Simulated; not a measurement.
Runs of the program on CuCl. Symmetry: P6_3mc, No. 186, hexagonal system. Conventional cell: a = 3.910 Å, b = 3.910 Å, c = 6.420 Å, α = 90.00°, β = 90.00°, γ = 120.00°. Around Cu (site symmetry 3m) lie 4 Cl at 2.38 to 2.47 Å. Around Cl (site symmetry 3m) lie 4 Cu at 2.38 to 2.47 Å.

| potentials or basis | cutoff (eV) | basis error allowed | gap on the mesh (eV) | pressure (GPa) | largest force (eV/Å) |
| --- | --- | --- | --- | --- | --- |
| all-electron LAPW, scalar-relativistic | 256 | 0.002 eV/atom | 0.34 | -5.9 | 0.02 |
| all-electron PAW datasets made for the crystal | 280 | - | 0.34 | -5.9 | 0.02 |
| all-electron LAPW, inner shells corrected to Dirac's equation | 256 | 0.002 eV/atom | 0.34 | -5.9 | 0.02 |
| all-electron LAPW, non-relativistic | 256 | 0.002 eV/atom | 0.65 | (a) | 0.06 |

Alike in all rows: task band structure; level PBEsol; no spin polarisation; cell as given; k mesh 8 × 8 × 4; smearing fermi-dirac 0.05 eV.

Problem. Estimate the missing entries.

Solution. (a) -4.8.

The runs don't all hold the same shells in valence.

Run times: 4 timed runs behind this (PBEsol band structure; inputs of 4 atoms) needed 55 to 65 s of wall time each, on 2 threads of Intel Xeon at 2.5 GHz (Skylake/Cascade Lake). The hosts were shared, so the times are rough. The program was a development build.
